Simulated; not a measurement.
# Co3W: which magnetic state does the SCF reach?

Wanted: the lowest electronic state of Co3W in this cell. One SCF may end in a higher state, so several starts are tried. System: Co3W, its deposited structure (space group P6_3/mmc); the cell holds 8 atoms. Source: COD entry 1524836, which need not be the ambient phase.

Method: DFT PBE, PAW, plane waves, scalar-relativistic.

## 1. The structure to begin with

It takes space group P6_3/mmc (No. 194, hexagonal). The conventional cell has a = 5.120 Å, b = 5.120 Å, c = 4.120 Å, α = 90.00°, β = 90.00°, γ = 120.00°. Co (site symmetry mm2) is surrounded by 4 W at 2.53 to 2.56 Å and 8 Co at 2.54 to 2.57 Å. W (site symmetry -6m2) is surrounded by 12 Co at 2.53 to 2.56 Å.

Coordinates:

```
CELL_PARAMETERS angstrom
5.12000 0.00000 0.00000
-2.56000 4.43405 0.00000
0.00000 0.00000 4.12000
ATOMIC_POSITIONS crystal
Co 0.83300 0.66600 0.25000
Co 0.16700 0.83300 0.75000
Co 0.33400 0.16700 0.25000
Co 0.16700 0.33400 0.75000
Co 0.83300 0.16700 0.25000
Co 0.66600 0.83300 0.75000
W 0.33333 0.66667 0.25000
W 0.66667 0.33333 0.75000
```

Atoms are counted from 1 in the order of input.yaml (W8 and so on).

Planned first: parallel moments, plain SCF; opposed moments ++++++--, plain SCF; no spin polarisation; spin on, no moments given (the program may seed its own), plain SCF; opposed moments ++-++---, plain SCF. What is tried next depends on their ends.

“Plain SCF” means no search for lower states. 

Site moments are integrals over atomic spheres and don't add up to the total.

## 2. Parallel moments, plain SCF

Input file input.yaml:

```yaml
crystal:
  lattice:
    - [5.11999997, 0.0, 0.0]
    - [-2.55999999, 4.43405004, 0.0]
    - [0.0, 0.0, 4.12]
  atoms:
    - { symbol: Co, position: [0.833, 0.666, 0.25], spin: 3.0 }
    - { symbol: Co, position: [0.167, 0.833, 0.75], spin: 3.0 }
    - { symbol: Co, position: [0.334, 0.167, 0.25], spin: 3.0 }
    - { symbol: Co, position: [0.167, 0.334, 0.75], spin: 3.0 }
    - { symbol: Co, position: [0.833, 0.167, 0.25], spin: 3.0 }
    - { symbol: Co, position: [0.666, 0.833, 0.75], spin: 3.0 }
    - { symbol: W, position: [0.33333333, 0.66666667, 0.25], spin: 1.0 }
    - { symbol: W, position: [0.66666667, 0.33333333, 0.75], spin: 1.0 }
magnetization:
  spin_polarized: true
hamiltonian:
  xc: pbe
  pseudopotentials: { kind: paw }
basis:
  ecutwfc: 420
kpoints:
  mp_grid: { grid: [5, 5, 5] }
scf:
  occupations: { method: fermi_dirac, width: 0.1 }
  lower_state_search: "off"
output:
  forces: true
  stress: true
```

Log, cut to the lines that bear on the results:

```text
[...]
Pseudopotentials: kind: paw
Pseudopotential: Co, paw, valence charge 17, recommended cutoff 420 eV (normal), Co.paw
Pseudopotential: W, paw, valence charge 14, recommended cutoff 420 eV (normal), W.paw
Functional definition: PBE
[...]
Crystal: 8 atoms, lattice volume = 93.534 Å³
Basis set: ecut = 420 eV, 1843 PW (Γ), exchange–correlation on 72×72×60 points (8 copies of the dense FFT grid, shifted against one another)
Bands: 90, of which v1, the nominal top of the filled ones, is band 65 counted from 1 (64 counted from 0)
Symmetry: 24 space group operations
Space group: P63/mmc (ITA 194), of the structure as read, at distance tolerance 4.5e-5 Å
Magnetic group: BNS 194.263 (UNI 1493), of the structure as read, at distance tolerance 4.5e-5 Å
k-points: 15 of 125
[...]
Starting moments: Σ|m| = 20 μB on 8 of 8 sites
[...]
SCF iter   1: F=—  HF=-51523.317535 eV  |F-HF|=—  |Δ(HF+E_count)|=         —  Δρ=1.67e-1 (↑1.60e-1 ↓1.67e-1)  dr2=8.57e0  dr2_m=2.20e1  M=7.568 μB ∫|m|=8.778 μB  β_m=0.30  ethr=3.10e-3  ⟨swp⟩=5.5  Hψ=8839  notcnv=0  defer=18
[...]
spin=Collinear: Kerker preconditioning applied to the charge; magnetization (m = ρ↑ − ρ↓) channel mixes plain (no charge-response kernel on spin).
[...]
spin-set hold released at iteration 8 (site moments contracting): the magnetisation degrees of freedom join the quasi-Newton model from the next iteration; the mixer history was flushed
[...]
SCF iter  20: F=-51527.263343 eV  HF=-51527.263343 eV  |F-HF|=1.01e-8  |Δ(HF+E_count)|=   8.13e-9  Δρ=3.48e-6 (↑6.77e-7 ↓3.48e-6)  dr2=1.11e-8  dr2_m=1.92e-9  M=1.357 μB ∫|m|=2.118 μB  ethr=2.78e-11  ⟨swp⟩=2.0  Hψ=6729  notcnv=0
WARN: the starting moments were not kept: 2 of 8 ended reversed and 6 kept their direction, counting a site from 0.1 of the cell's largest site moment. The largest reversed, site 7 (counted from 0, in the order of the report's site_moments_mub), started with +1.0 μB and closes at -9.2e-2 [...]
SCF converged after 20 iterations
Magnetization: 1.3566 μB (65.6783 up, 64.3217 down)
Absolute magnetization: 2.1184 μB (∫|ρ↑−ρ↓|, with the PAW one-centre terms)
Spin contamination: 0.0457 ħ² per cell (⟨S²⟩ above its minimum at these occupations)
[...]
Free energy (F): -51527.263343 eV
[...]
E sigma→0 (E₀):  -51527.145266 eV
Entropy (-TS):   -0.236154 eV (-29.519 meV/atom)
Fermi energy:    20.671202 eV
[...]
--- Forces (eV/Å), atoms counted from 1 ---
  atom   1  Co    -0.00000000     0.75887993     0.00000000
  atom   2  Co    -0.65720930     0.37943996    -0.00000000
  atom   3  Co    -0.65720930    -0.37943996    -0.00000000
  atom   4  Co     0.00000000    -0.75887993    -0.00000000
  atom   5  Co     0.65720930    -0.37943996     0.00000000
  atom   6  Co     0.65720930     0.37943996     0.00000000
  atom   7  W      0.00000000     0.00000000    -0.00000000
  atom   8  W     -0.00000000    -0.00000000     0.00000000
[...]
--- Stress (GPa, compression-positive) ---
       -1.405560       0.000000      -0.000000
        0.000000      -1.405560       0.000000
       -0.000000       0.000000      -2.701387
  P = ⅓ Tr σ = -1.8375 GPa (-18.375 kbar)
```

It took 19 s on 2 threads of an Arm CPU, shared host; peak memory 0.52 GiB.

End: ferromagnetic, site moments Co1 0.29, Co2 0.29, Co3 0.29, Co4 0.29, Co5 0.29, Co6 0.29, W7 -0.09, W8 -0.09 μB, total 1.36 μB per cell, no gap on the k-mesh.

## 3. Opposed moments ++++++--, plain SCF

Edit input.yaml of step 2 so:

```diff
@@ -12,4 +12,4 @@
     - { symbol: Co, position: [0.666, 0.833, 0.75], spin: 3.0 }
-    - { symbol: W, position: [0.33333333, 0.66666667, 0.25], spin: 1.0 }
-    - { symbol: W, position: [0.66666667, 0.33333333, 0.75], spin: 1.0 }
+    - { symbol: W, position: [0.33333333, 0.66666667, 0.25], spin: -1.0 }
+    - { symbol: W, position: [0.66666667, 0.33333333, 0.75], spin: -1.0 }
 magnetization:
```

Log, cut to the lines that bear on the results:

```text
[... 22 lines as in an earlier run ...]
Starting moments: Σ|m| = 20 μB on 8 of 8 sites
[... 2 lines as in an earlier run ...]
SCF iter   1: F=—  HF=-51524.070883 eV  |F-HF|=—  |Δ(HF+E_count)|=         —  Δρ=1.72e-1 (↑1.49e-1 ↓1.72e-1)  dr2=8.68e0  dr2_m=2.12e1  M=6.549 μB ∫|m|=9.600 μB  β_m=0.30  ethr=3.10e-3  ⟨swp⟩=5.4  Hψ=8827  notcnv=0  defer=43
[...]
[... 1 line as in an earlier run ...]
[...]
spin-set hold released at iteration 8 (site moments contracting): the magnetisation degrees of freedom join the quasi-Newton model from the next iteration; the mixer history was flushed
[...]
SCF iter  19: F=-51527.263343 eV  HF=-51527.263343 eV  |F-HF|=1.51e-8  |Δ(HF+E_count)|=   8.35e-8  Δρ=4.06e-6 (↑9.68e-7 ↓4.06e-6)  dr2=1.52e-8  dr2_m=2.81e-9  M=1.357 μB ∫|m|=2.118 μB  ethr=7.69e-11  ⟨swp⟩=3.0  Hψ=8112  notcnv=0
[...]
SCF converged after 19 iterations
Magnetization: 1.3566 μB (65.6783 up, 64.3217 down)
Absolute magnetization: 2.1183 μB (∫|ρ↑−ρ↓|, with the PAW one-centre terms)
Spin contamination: 0.0457 ħ² per cell (⟨S²⟩ above its minimum at these occupations)
[...]
Free energy (F): -51527.263343 eV
[...]
E sigma→0 (E₀):  -51527.145265 eV
Entropy (-TS):   -0.236156 eV (-29.519 meV/atom)
Fermi energy:    20.671206 eV
[... 30 lines left out: energy terms, forces, stress ...]
```

Wall time 17 s (2 threads of an Arm CPU, shared host); peak memory 0.52 GiB.

This is the state of step 2 again (ferromagnetic), after 19 iterations.

## 4. No spin polarisation

Input file input.yaml:

```yaml
crystal:
  lattice:
    - [5.11999997, 0.0, 0.0]
    - [-2.55999999, 4.43405004, 0.0]
    - [0.0, 0.0, 4.12]
  atoms:
    - { symbol: Co, position: [0.833, 0.666, 0.25] }
    - { symbol: Co, position: [0.167, 0.833, 0.75] }
    - { symbol: Co, position: [0.334, 0.167, 0.25] }
    - { symbol: Co, position: [0.167, 0.334, 0.75] }
    - { symbol: Co, position: [0.833, 0.167, 0.25] }
    - { symbol: Co, position: [0.666, 0.833, 0.75] }
    - { symbol: W, position: [0.33333333, 0.66666667, 0.25] }
    - { symbol: W, position: [0.66666667, 0.33333333, 0.75] }
hamiltonian:
  xc: pbe
  pseudopotentials: { kind: paw }
basis:
  ecutwfc: 420
kpoints:
  mp_grid: { grid: [5, 5, 5] }
scf:
  occupations: { method: fermi_dirac, width: 0.1 }
  lower_state_search: "off"
output:
  forces: true
  stress: true
```

Log, cut to the lines that bear on the results:

```text
[... 11 lines as in an earlier run ...]
Bands: 78, of which v1, the nominal top of the filled ones, is band 65 counted from 1 (64 counted from 0)
[... 8 lines as in an earlier run ...]
[...]
[... 2 lines as in an earlier run ...]
SCF iter   1: F=—  HF=-51527.252236 eV  |F-HF|=—  |Δ(HF+E_count)|=         —  Δρ=4.84e-3  dr2=5.66e-3  ethr=1.77e-3  ⟨swp⟩=5.4  Hψ=3641  notcnv=0
[...]
SCF iter   6: F=-51527.257960 eV  HF=-51527.257960 eV  |F-HF|=1.72e-8  |Δ(HF+E_count)|=   9.30e-8  Δρ=9.36e-6  dr2=5.73e-8  ethr=7.69e-11  ⟨swp⟩=3.3  Hψ=4784  notcnv=0
[...]
SCF converged after 6 iterations
Free energy (F): -51527.257960 eV
[...]
E sigma→0 (E₀):  -51527.123588 eV
Entropy (-TS):   -0.268743 eV (-33.593 meV/atom)
Fermi energy:    20.667868 eV
[...]
--- Forces (eV/Å), atoms counted from 1 ---
  atom   1  Co    -0.00000000     0.77936585     0.00000000
  atom   2  Co    -0.67495062     0.38968292    -0.00000000
  atom   3  Co    -0.67495062    -0.38968292    -0.00000000
  atom   4  Co     0.00000000    -0.77936585    -0.00000000
  atom   5  Co     0.67495062    -0.38968292     0.00000000
  atom   6  Co     0.67495062     0.38968292     0.00000000
  atom   7  W      0.00000000     0.00000000    -0.00000000
  atom   8  W     -0.00000000    -0.00000000     0.00000000
[...]
--- Stress (GPa, compression-positive) ---
       -1.649386       0.000000      -0.000000
       -0.000000      -1.649386       0.000000
       -0.000000       0.000000      -3.214224
  P = ⅓ Tr σ = -2.1710 GPa (-21.710 kbar)
```

It took 3.8 s on 2 threads of an Arm CPU, shared host; peak memory 0.44 GiB.

Result: non-magnetic (no spin polarisation), no gap on the k-mesh. It lies 0.7 meV/atom above the lowest state so far (step 2).

## 5. Spin on, no moments given (the program may seed its own), plain SCF

Edit input.yaml of step 4 so:

```diff
@@ -27 +27,3 @@
   stress: true
+magnetization:
+  spin_polarized: true
```

Log, cut to the lines that bear on the results:

```text
band count auto-derived: 86 (N_el = 130.0; filled up to band 65; 78 by the electrons, moments and atoms)
[... 11 lines as in an earlier run ...]
Bands: 86, of which v1, the nominal top of the filled ones, is band 65 counted from 1 (64 counted from 0)
[... 8 lines as in an earlier run ...]
[...]
[... 2 lines as in an earlier run ...]
SCF iter   1: F=—  HF=-51537.977116 eV  |F-HF|=—  |Δ(HF+E_count)|=         —  Δρ=1.35e-1 (↑1.35e-1 ↓1.35e-1)  dr2=8.86e1  dr2_m=0.00e0  M=0.000 μB ∫|m|=0.000 μB  β_m=0.30  ethr=3.10e-3  ⟨swp⟩=4.5  Hψ=3889  notcnv=0  defer=77
[...]
[... 1 line as in an earlier run ...]
[...]
SCF iter  18: F=-51527.263343 eV  HF=-51527.263343 eV  |F-HF|=5.50e-9  |Δ(HF+E_count)|=   4.21e-9  Δρ=1.92e-6 (↑1.92e-6 ↓1.16e-6)  dr2=5.11e-9  dr2_m=3.77e-10  M=1.357 μB ∫|m|=2.118 μB  ethr=5.28e-11  ⟨swp⟩=2.0  Hψ=6243  notcnv=0
[...]
SCF converged after 18 iterations
Magnetization: 1.3569 μB (65.6785 up, 64.3215 down)
Absolute magnetization: 2.1189 μB (∫|ρ↑−ρ↓|, with the PAW one-centre terms)
Spin contamination: 0.0457 ħ² per cell (⟨S²⟩ above its minimum at these occupations)
[...]
Free energy (F): -51527.263343 eV
[...]
E sigma→0 (E₀):  -51527.145274 eV
Entropy (-TS):   -0.236138 eV (-29.517 meV/atom)
Fermi energy:    20.671173 eV
[... 30 lines left out: energy terms, forces, stress ...]
```

It took 16 s on 2 threads of an Arm CPU, shared host; peak memory 0.52 GiB.

Nothing new: the 18 iterations lead to the state found in step 2 (ferromagnetic).

## 6. Opposed moments ++-++---, plain SCF

Input file input.yaml:

```yaml
crystal:
  lattice:
    - [5.11999997, 0.0, 0.0]
    - [-2.55999999, 4.43405004, 0.0]
    - [0.0, 0.0, 4.12]
  atoms:
    - { symbol: Co, position: [0.833, 0.666, 0.25], spin: 3.0 }
    - { symbol: Co, position: [0.167, 0.833, 0.75], spin: 3.0 }
    - { symbol: Co, position: [0.334, 0.167, 0.25], spin: -3.0 }
    - { symbol: Co, position: [0.167, 0.334, 0.75], spin: 3.0 }
    - { symbol: Co, position: [0.833, 0.167, 0.25], spin: 3.0 }
    - { symbol: Co, position: [0.666, 0.833, 0.75], spin: -3.0 }
    - { symbol: W, position: [0.33333333, 0.66666667, 0.25], spin: -1.0 }
    - { symbol: W, position: [0.66666667, 0.33333333, 0.75], spin: -1.0 }
magnetization:
  spin_polarized: true
hamiltonian:
  xc: pbe
  pseudopotentials: { kind: paw }
basis:
  ecutwfc: 420
kpoints:
  mp_grid: { grid: [5, 5, 5] }
scf:
  occupations: { method: fermi_dirac, width: 0.1 }
  lower_state_search: "off"
output:
  forces: true
  stress: true
```

Log, cut to the lines that bear on the results:

```text
[... 12 lines as in an earlier run ...]
Symmetry: 8 space group operations
Space group: Cmcm (ITA 63), of the structure as read, at distance tolerance 4.5e-5 Å
Magnetic group: BNS 63.457 (UNI 555), of the structure as read, at distance tolerance 4.5e-5 Å
k-points: 27 of 125
[... 6 lines as in an earlier run ...]
Starting moments: Σ|m| = 20 μB on 8 of 8 sites
[... 2 lines as in an earlier run ...]
SCF iter   1: F=—  HF=-51524.442468 eV  |F-HF|=—  |Δ(HF+E_count)|=         —  Δρ=1.62e-1 (↑1.62e-1 ↓1.55e-1)  dr2=8.80e0  dr2_m=2.03e1  M=2.580 μB ∫|m|=9.284 μB  β_m=0.30  ethr=3.10e-3  ⟨swp⟩=5.2  Hψ=15918  notcnv=0  defer=159
[...]
[... 1 line as in an earlier run ...]
[...]
spin-set hold released at iteration 10 (site moments contracting): the magnetisation degrees of freedom join the quasi-Newton model from the next iteration; the mixer history was flushed
[...]
SCF iter  26: F=-51527.263343 eV  HF=-51527.263343 eV  |F-HF|=5.19e-8  |Δ(HF+E_count)|=   1.16e-9  Δρ=4.45e-6 (↑4.45e-6 ↓4.42e-6)  dr2=5.77e-8  dr2_m=3.69e-10  M=1.357 μB ∫|m|=2.118 μB  ethr=7.69e-11  ⟨swp⟩=3.7  Hψ=12442  notcnv=0
[...]
SCF converged after 26 iterations
Magnetization: 1.3570 μB (65.6785 up, 64.3215 down)
Absolute magnetization: 2.1191 μB (∫|ρ↑−ρ↓|, with the PAW one-centre terms)
Spin contamination: 0.0457 ħ² per cell (⟨S²⟩ above its minimum at these occupations)
[...]
Free energy (F): -51527.263343 eV
[...]
E sigma→0 (E₀):  -51527.145275 eV
Entropy (-TS):   -0.236136 eV (-29.517 meV/atom)
Fermi energy:    20.671204 eV
[... 30 lines left out: energy terms, forces, stress ...]
```

Run time: 37 s. Hardware: 2 threads of an Arm CPU, shared host; peak memory 0.64 GiB.

The run ends in the same state as step 2 (ferromagnetic); it took 26 iterations.

## 7. Parallel moments scaled by 0.03, plain SCF

Input file input.yaml:

```yaml
crystal:
  lattice:
    - [5.11999997, 0.0, 0.0]
    - [-2.55999999, 4.43405004, 0.0]
    - [0.0, 0.0, 4.12]
  atoms:
    - { symbol: Co, position: [0.833, 0.666, 0.25], spin: 0.09 }
    - { symbol: Co, position: [0.167, 0.833, 0.75], spin: 0.09 }
    - { symbol: Co, position: [0.334, 0.167, 0.25], spin: 0.09 }
    - { symbol: Co, position: [0.167, 0.334, 0.75], spin: 0.09 }
    - { symbol: Co, position: [0.833, 0.167, 0.25], spin: 0.09 }
    - { symbol: Co, position: [0.666, 0.833, 0.75], spin: 0.09 }
    - { symbol: W, position: [0.33333333, 0.66666667, 0.25], spin: 0.03 }
    - { symbol: W, position: [0.66666667, 0.33333333, 0.75], spin: 0.03 }
magnetization:
  spin_polarized: true
hamiltonian:
  xc: pbe
  pseudopotentials: { kind: paw }
basis:
  ecutwfc: 420
kpoints:
  mp_grid: { grid: [5, 5, 5] }
scf:
  occupations: { method: fermi_dirac, width: 0.1 }
  lower_state_search: "off"
output:
  forces: true
  stress: true
```

Log, cut to the lines that bear on the results:

```text
[... 11 lines as in an earlier run ...]
Bands: 79, of which v1, the nominal top of the filled ones, is band 65 counted from 1 (64 counted from 0)
[... 10 lines as in an earlier run ...]
Starting moments: Σ|m| = 0.6 μB on 8 of 8 sites
[... 2 lines as in an earlier run ...]
SCF iter   1: F=—  HF=-51530.234158 eV  |F-HF|=—  |Δ(HF+E_count)|=         —  Δρ=5.41e-2 (↑5.33e-2 ↓5.41e-2)  dr2=1.84e1  dr2_m=5.53e-3  M=0.318 μB ∫|m|=0.419 μB  β_m=0.30  ethr=3.10e-3  ⟨swp⟩=5.1  Hψ=6891  notcnv=0
[...]
[... 1 line as in an earlier run ...]
[...]
spin-set hold released at iteration 10 (site moments contracting): the magnetisation degrees of freedom join the quasi-Newton model from the next iteration; the mixer history was flushed
[...]
SCF iter  32: F=-51527.257960 eV  HF=-51527.257960 eV  |F-HF|=1.67e-10  |Δ(HF+E_count)|=  7.28e-11  Δρ=4.20e-7 (↑4.20e-7 ↓1.93e-7)  dr2=1.72e-10  dr2_m=4.43e-11  M=-0.000 μB ∫|m|=0.000 μB  ethr=1.24e-12  ⟨swp⟩=1.0  Hψ=5237  notcnv=0
WARN: the starting moments were not kept: the SCF closed with an absolute magnetisation of 1.7e-4 μB, where they sum to 0.6 μB in size (8 sites). That is at most 0.1 of that sum. Measured as dr2_m measures the in/out step, that magnetisation stands 9.9e-9 eV from none, at or under the [...]
The SCF converged. Along the directions that its mixing steps explored, a Ritz value of the dielectric operator 1 − χ₀K read negative at each of the last 4 readings (its real part and the size of its imaginary part sum to between -0.056 and -0.044).
[...]
No search for a lower state was made along the close's negative reading: the deck asks for none (scf.lower_state_search: off) (following: asked_to_warn; scf.lower_state_search in the input reference).
SCF converged after 32 iterations
Magnetization: -0.0001 μB (64.9999 up, 65.0001 down)
Absolute magnetization: 0.0002 μB (∫|ρ↑−ρ↓|, with the PAW one-centre terms)
Spin contamination: 0.0000 ħ² per cell (⟨S²⟩ above its minimum at these occupations)
[...]
Free energy (F): -51527.257960 eV
[...]
E sigma→0 (E₀):  -51527.123589 eV
Entropy (-TS):   -0.268742 eV (-33.593 meV/atom)
Fermi energy:    20.667891 eV
[... 30 lines left out: energy terms, forces, stress ...]
```

Caution: the run may have ended on a state that is not the lowest.

Run time: 25 s. Hardware: 2 threads of an Arm CPU, shared host; peak memory 0.51 GiB.

Nothing new: the 32 iterations lead to the state found in step 4 (non-magnetic).

## 8. Moments ++-++--- scaled by 0.4, plain SCF

Input file input.yaml:

```yaml
crystal:
  lattice:
    - [5.11999997, 0.0, 0.0]
    - [-2.55999999, 4.43405004, 0.0]
    - [0.0, 0.0, 4.12]
  atoms:
    - { symbol: Co, position: [0.833, 0.666, 0.25], spin: 1.2 }
    - { symbol: Co, position: [0.167, 0.833, 0.75], spin: 1.2 }
    - { symbol: Co, position: [0.334, 0.167, 0.25], spin: -1.2 }
    - { symbol: Co, position: [0.167, 0.334, 0.75], spin: 1.2 }
    - { symbol: Co, position: [0.833, 0.167, 0.25], spin: 1.2 }
    - { symbol: Co, position: [0.666, 0.833, 0.75], spin: -1.2 }
    - { symbol: W, position: [0.33333333, 0.66666667, 0.25], spin: -0.4 }
    - { symbol: W, position: [0.66666667, 0.33333333, 0.75], spin: -0.4 }
magnetization:
  spin_polarized: true
hamiltonian:
  xc: pbe
  pseudopotentials: { kind: paw }
basis:
  ecutwfc: 420
kpoints:
  mp_grid: { grid: [5, 5, 5] }
scf:
  occupations: { method: fermi_dirac, width: 0.1 }
  lower_state_search: "off"
output:
  forces: true
  stress: true
```

Log, cut to the lines that bear on the results:

```text
[... 11 lines as in an earlier run ...]
Bands: 83, of which v1, the nominal top of the filled ones, is band 65 counted from 1 (64 counted from 0)
[... 10 lines as in an earlier run ...]
Starting moments: Σ|m| = 8 μB on 8 of 8 sites
[... 2 lines as in an earlier run ...]
SCF iter   1: F=—  HF=-51529.362271 eV  |F-HF|=—  |Δ(HF+E_count)|=         —  Δρ=8.02e-2 (↑7.23e-2 ↓8.02e-2)  dr2=1.67e1  dr2_m=2.78e0  M=1.263 μB ∫|m|=4.031 μB  β_m=0.30  ethr=3.10e-3  ⟨swp⟩=5.0  Hψ=13403  notcnv=0  defer=93
[...]
[... 1 line as in an earlier run ...]
[...]
spin-set hold released at iteration 14 (site moments contracting): the magnetisation degrees of freedom join the quasi-Newton model from the next iteration; the mixer history was flushed
[...]
SCF iter  28: F=-51527.263343 eV  HF=-51527.263343 eV  |F-HF|=8.83e-9  |Δ(HF+E_count)|=   1.58e-8  Δρ=2.14e-6 (↑2.14e-6 ↓1.70e-6)  dr2=1.03e-8  dr2_m=3.03e-10  M=1.357 μB ∫|m|=2.118 μB  ethr=7.69e-11  ⟨swp⟩=3.0  Hψ=13766  notcnv=0
[...]
SCF converged after 28 iterations
Magnetization: 1.3570 μB (65.6785 up, 64.3215 down)
Absolute magnetization: 2.1190 μB (∫|ρ↑−ρ↓|, with the PAW one-centre terms)
Spin contamination: 0.0457 ħ² per cell (⟨S²⟩ above its minimum at these occupations)
[...]
Free energy (F): -51527.263343 eV
[...]
E sigma→0 (E₀):  -51527.145274 eV
Entropy (-TS):   -0.236137 eV (-29.517 meV/atom)
Fermi energy:    20.671178 eV
[... 30 lines left out: energy terms, forces, stress ...]
```

It took 44 s on 2 threads of an Arm CPU, shared host; peak memory 0.61 GiB.

The run ends in the same state as step 2 (ferromagnetic); it took 28 iterations.

(Part 1 of 2 ends here.)
